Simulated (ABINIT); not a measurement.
Input of an ABINIT 10.8.3 (patched build) run:

Contents of run.abi:

```
# Pseudopotentials
pp_dirpath "./"
pseudos "Sb.GGA_PBE-JTH_sp.xml, As.GGA_PBE-JTH_sp.xml"

# Structure
acell 3*1.0
rprim
     3.8412729801     2.2177599891     7.0233453433
    -3.8412729801     2.2177599891     7.0233453433
     0.0000000000    -4.4355199781     7.0233453433
ntypat 2
znucl 51 33
natom 2
typat 1 2
chkprim 0
chksymtnons 0
tolsym 1.0e-6
xred
   0.7709015900   0.7709015900   0.7709015900
   0.2291004100   0.2291004100   0.2291004100

# Plane-wave basis
ecut 15.0
pawecutdg 30.0
pawxcdev 0
ecutsm 0.5

# k points
kptopt 1
ngkpt 6 6 6
nshiftk 1
shiftk 0.0 0.0 0.0

# Exchange and correlation
ixc -116133

# Bands and occupations
nband 9
occopt 3
tsmear 0.05 eV

# SCF cycle
nstep 80
tolvrs 1.0e-10

# Output
iomode 3
prteig 0
prtebands 0
prtwf 0
prtden 0

# Relaxation
ionmov 2
optcell 2
ntime 50
tolmxf 2.0e-5
dilatmx 1.08
```

Potentials or basis: JTH PAW PBE v2.0 sp.

The run is started by

```bash
$ mpirun --bind-to none -np 4 abinit run.abi > log 2>&1
```

Question: Estimate the relaxed cell.

Answer: a = 4.249 Å, b = 4.249 Å, c = 4.249 Å, α = 57.02°, β = 57.02°, γ = 57.02°.

Question: Estimate the relaxed volume.

Answer: 25.26 Å³/atom.

Question: Predict the band gap on the k mesh.

Answer: None (metal or under the smearing width).

Final structure:
```
Sb As
1.0
     2.02827    1.17102    3.54536
    -2.02827    1.17102    3.54536
     0.00000   -2.34204    3.54536
Sb As
1 1
Cartesian
  0.0000 0.0000 8.1609
  0.0000 0.0000 2.4752
```

Caveat: the PAW data sets were made with another functional, which shifts forces and pressure a little; this set keeps more shells in the core, which shifts pressures and gaps. The run has no spin-orbit coupling, so splittings on Sb are missing.

Timing: a run of the PBEsol cell relaxation behind this (2 atoms in its input) took 2 min of wall time on 4 MPI ranks of AMD EPYC 7571. The host was shared with other jobs, which can slow a run.
